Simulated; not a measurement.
# Convergence of GaCu₃ with the occupation rule

Method: DFT PBE, scalar-relativistic, plane waves, PAW.

```
Ga Cu
1.0
     3.64539    0.00000    0.00000
     0.00000    3.64539    0.00000
     0.00000    0.00000    3.64539
Ga Cu
1 3
Direct
  0.00000 0.00000 0.00000
  0.50000 0.00000 0.50000
  0.50000 0.50000 0.00000
  0.00000 0.50000 0.50000
```

```json
{
  "plane-wave cutoff": "420 eV",
  "Γ-centred k-mesh": "12×12×12",
  "spin treatment": "unpolarised"
}
```

The atoms are held and the occupation rule is swept. Energies are extrapolated to zero smearing and count from the reference run, 12×12×12 Γ-centred mesh, Gaussian smearing 0.1 eV. The cell isn't necessarily relaxed at this level. Pressure is positive in compression.

| rule, width (eV) | ΔE (meV/atom) | ΔF, free energy (meV/atom) | P (GPa) |
| --- | --- | --- | --- |
| Gaussian 0.1 | 0.00 | 0.00 | 6.47 |
| Gaussian 0.01 | 0.09 | 0.82 | 6.50 |
| Gaussian 0.05 | 0.03 | 0.58 | 6.48 |
| Gaussian 0.3 | 0.10 | -5.84 | 6.55 |
| Gaussian 0.5 | 0.12 | -17.8 | 6.71 |
| Fermi–Dirac 0.01 | 0.06 | 0.74 | 6.49 |
| Fermi–Dirac 0.1 | -0.01 | -4.10 | 6.52 |
| Fermi–Dirac 0.3 | 0.54 | -43.6 | 7.00 |
| Methfessel–Paxton 0.3 | 0.03 | 0.90 | 6.45 |
| Methfessel–Paxton 0.5 | 0.24 | 0.96 | 6.50 |
| cold 0.1 | 0.15 | 1.06 | 6.49 |
| cold 0.3 | 0.52 | 1.51 | 6.50 |
| tetrahedron | -0.25 | 0.50 | 6.51 |

Run times: 13 timed runs behind this (PBE single point; inputs of 4 atoms) took 4.1 to 6.4 s of wall time each (median 5 s), on 2 threads (processor not recorded). The program was a development build.
